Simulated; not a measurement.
**Li₃Sb (Fm-3m): phonons**

Method: PBEsol, PAW on the program's default frozen-core files (fitted under PBE), scalar-relativistic.

Cell and atoms were relaxed beforehand by PAW with this functional.

Command line:

```sh
dft run input.yaml --threads 1 --pin off --max-ram 3072MiB --backend cpu --events-out ev --progress --plain --runs-dir out
```

Input file:

```yaml
crystal:
  lattice:
    - [0.0, 3.24433512188, 3.24433512188]
    - [3.24433512188, 0.0, 3.24433512188]
    - [3.24433512188, 3.24433512188, 0.0]
  atoms:
    - { symbol: Li, position: [0.25, 0.25, 0.25] }
    - { symbol: Li, position: [0.75, 0.75, 0.75] }
    - { symbol: Li, position: [0.5, 0.5, 0.5] }
    - { symbol: Sb, position: [0.0, 0.0, 0.0] }
kpoints:
  mp_grid: { grid: [6, 6, 6] }
scf:
  occupations: { method: fixed }
hamiltonian:
  xc: pbesol
  pseudopotentials: { kind: paw }
phonons:
  supercell: [1, 1, 1]
```

Output (shortened where marked):

```
Warning: RAYON_NUM_THREADS=1 ignored (pool sized by the plan → 1); use --threads N
Engine: dft, aarch64-unknown-linux-gnu
Pseudopotentials: kind: paw
Pseudopotential: Li, paw, valence charge 3, recommended cutoff 420 eV (normal), Li.paw
Pseudopotential: Sb, paw, valence charge 15, recommended cutoff 420 eV (normal), Sb.paw
Functional definition: PBEsol
  exchange = pbesol_x
  correlation = pbesol_c
Crystal: 4 atoms, lattice volume = 68.298 Å³
Basis set: ecut = 420 eV, 1363 PW (Γ), exchange–correlation on 64×64×64 points (8 copies of the dense FFT grid, shifted against one another)
Bands: 16, of which v1, the nominal top of the filled ones, is band 12 counted from 1 (11 counted from 0)
Symmetry: 48 space group operations
k-points: 16 of 216
Non-local potential: Li, projectors of the file, l = 0: 3, l = 1: 2, l = 2: 1
Non-local potential: Sb, projectors of the file, l = 0: 2, l = 1: 2, l = 2: 2, l = 3: 2
PAW form: soft (Blöchl's): semilocal exchange-correlation on the pseudo side does not see the compensation charge
PAW frozen core: Sb, regenerated for the run's functional, and the local potential with it (the file was generated under x = pbe(κ = 0.804, μ = 0.2195149727645171), c = pbe(β = 0.06672455060314922))
PAW one-centre angular grid: Li, 110 points (default); XC on 64 Gauss nodes
PAW one-centre angular grid: Sb, 590 points (default); XC on 64 Gauss nodes
Initial density: superposition of atomic densities (neutral atoms: chi_scale 0, normalization atom), corrected by the library's trained network
Initial wavefunctions: pseudopotential atomic-orbital guess
Functional: x = pbesol(κ = 0.804, μ = 0.12345679012345678), c = pbesol(β = 0.046)
SCF iter   1: F=—  HF=-7019.700269 eV  |F-HF|=—  |Δ(HF+E_count)|=         —  Δρ=3.46e-3  dr2=1.07e-2  ethr=1.77e-3  ⟨swp⟩=4.9  Hψ=1097  notcnv=0  defer=26
preconditioner: auto → none  [insulator: Δε(μ)=0.675 eV  Ē_g=7.527 eV  n_scr=14 (ndim 8)  ℏωp=12.7 eV  f_vac=0.000  ε∞_Penn≈3.9]
[... 33 lines left out ...]
SCF iter   2: F=—  HF=-7019.694821 eV  |F-HF|=—  |Δ(HF+E_count)|=   7.15e-6  Δρ=2.24e-5  dr2=3.10e-7  ethr=1.42e-8  ⟨swp⟩=2.1  Hψ=951  notcnv=0  defer=24
SCF iter   3: F=—  HF=-7019.694823 eV  |F-HF|=—  |Δ(HF+E_count)|=   2.40e-6  Δρ=6.31e-6  dr2=1.92e-8  ethr=1.29e-9  ⟨swp⟩=2.1  Hψ=1128  notcnv=0  defer=2
SCF iter   4: F=—  HF=-7019.694823 eV  |F-HF|=—  |Δ(HF+E_count)|=  2.35e-10  Δρ=2.27e-6  dr2=1.27e-9  ethr=7.98e-11  ⟨swp⟩=2.0  Hψ=1149  notcnv=0  defer=2
SCF iter   5: F=—  HF=-7019.694823 eV  |F-HF|=—  |Δ(HF+E_count)|=   1.56e-9  Δρ=2.15e-7  dr2=1.64e-11  ethr=5.28e-12  ⟨swp⟩=1.9  Hψ=899  notcnv=0  defer=2
SCF iter   6: F=-7019.694823 eV  HF=-7019.694823 eV  |F-HF|=6.37e-12  |Δ(HF+E_count)|=  1.18e-11  Δρ=2.85e-8  dr2=3.69e-13  ethr=1.00e-12  ⟨swp⟩=5.7  Hψ=2762  notcnv=0
SCF 4 converged in 6 iterations: F = -7019.694823 eV  dr2 = 3.69e-13
  greatest PAW one-centre occupation: 1.000 electrons in one spin orbital (limit 2), on the Li atom at site 0 (counted from 0), in its partial waves of l = 0
SCF converged after 7 iterations
Free energy (F): -7019.694831 eV
Harris-Foulkes:  -7019.694831 eV  (|F-HF|=4.55e-12)
Internal energy: -7019.694831 eV  (E = F + TS)
E sigma→0 (E₀):  -7019.694831 eV
Fermi energy:    5.720799 eV
--- Per-component energies (eV) ---
  E_band       = -444.948424
  E_kinetic    = 275.396119
  E_local      = -2137.585263  (includes V_loc(G=0)·N_el)
  E_nonlocal   = 266.020920
  E_hartree    = 911.823809
  E_xc         = -170.325741
  E_vxc        = -139.370190  (∫ρ·V_xc dr)
  E_paw        = -4560.549403  (= ΣΔE_a)
  E_vpaw       = -533.057645  (= ΣTr[D̂ρ^β])
  E_aug_tail   = 0.000032  (compensation charges beyond the density's cutoff)
  E_ewald      = -1604.807163
  E_core_change = 0.331857  (= ΣΔE_core)
  E_smearing   = -0.000000  (= −TS)
  E_closure    = -0.000000  (closes the sum)
  Σ components = -7019.694831   (vs F -7019.694831, Δ=0.00e0)
--- Forces (eV/Å), atoms counted from 1 ---
  atom   1  Li    -0.00000000     0.00000000    -0.00000000
  atom   2  Li    -0.00000000     0.00000000    -0.00000000
  atom   3  Li     0.00000000    -0.00000000    -0.00000000
  atom   4  Sb    -0.00000000     0.00000000    -0.00000000
  max |Σ_I F_I| component: 4.63e-17 eV/Å
--- Phonons: 3 displaced members + reference (amplitude 0.0025 Å, Σ member SCF iterations 17) ---
  symmetry images taken by strict's conditions (phonons.symmetry_images: auto; settled by no image being taken that strict refuses)
  ASR residual: 5.830e-4 → 0.000e0 eV/Å²; symmetrization residual: 2.817e-4 eV/Å²
  largest component of a force at the reference: 2.8e-17 eV/Å
  ASR residual per site (eV/Å²): 1.21e-5 1.21e-5 5.83e-4 2.05e-4
  Γ frequencies (cm⁻¹): 0.00 0.00 0.00 176.41 176.41 176.41 338.67 338.67 338.67 342.57 342.57 342.57
  density of states and harmonic sums: on the 17×17×17 q-mesh, interpolated from the force constants of a 1×1×1 supercell (no non-analytic term)
  largest difference from the sums on the solved wave vectors: F 5.56e-1 eV, S 8.15e-4 and C_V 2.58e-4 eV/K
```

The calculation finished and met its thresholds.

**Zone-centre phonons**

Harmonic phonons of a crystal by Kohn-Sham DFT at the given cell, standard atomic masses, acoustic sum rule imposed; negative wavenumbers are unstable modes; optical zone-centre levels upwards with Mulliken labels, activity, and the element with most of the kinetic energy.

```json
{
 "Point group": "m-3m"
}
```

```
number  phonon wavenumber (cm⁻¹)  label  infrared  raman  lead element
     1                     176.4    T1u       yes     no            Li
     2                     338.7    T2g        no    yes            Li
     3                     342.6    T1u       yes     no            Li
```

Known limits: frozen-core PAW files fitted under PBE, their cores solved anew for the functional of the run; zone-boundary modes aren't tested; no LO-TO term at the zone centre.

It took 19 s on 1 thread of Arm Neoverse N1, on a shared host, peak memory 0.36 GiB.
